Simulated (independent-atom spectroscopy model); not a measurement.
Simulated ion backscattering from a thin film (Rutherford cross sections with L'Ecuyer screening, mean atomic weights, no energy loss or resonances); ideal resolution, and atoms about as light as the ion give no peak. Conditions: 1.5 MeV ⁴He ions, scattering angle 170°.

Q: Which composition gives this spectrum?

```
energy (keV)  relative intensity
         642                 6.9
        1316                40.0
        1388               100.0
```

In this model the signal per atom, relative to the largest, is 0.0116 for the peak at 642, 0.400 for the peak at 1316, 1.00 for the peak at 1388.

A. Tl₂Sb₂F₇
B. Tl₂SbF₅
C. TlSbF₆
D. TlSbF₄

A: C. Assignments: 642 F, 1316 Sb, 1388 Tl. Intensity over signal per atom gives F 6.9/0.0116 ≈ 600, Sb 40.0/0.400 ≈ 100, Tl 100.0/1.00 ≈ 100, in the ratio 6 : 1 : 1.
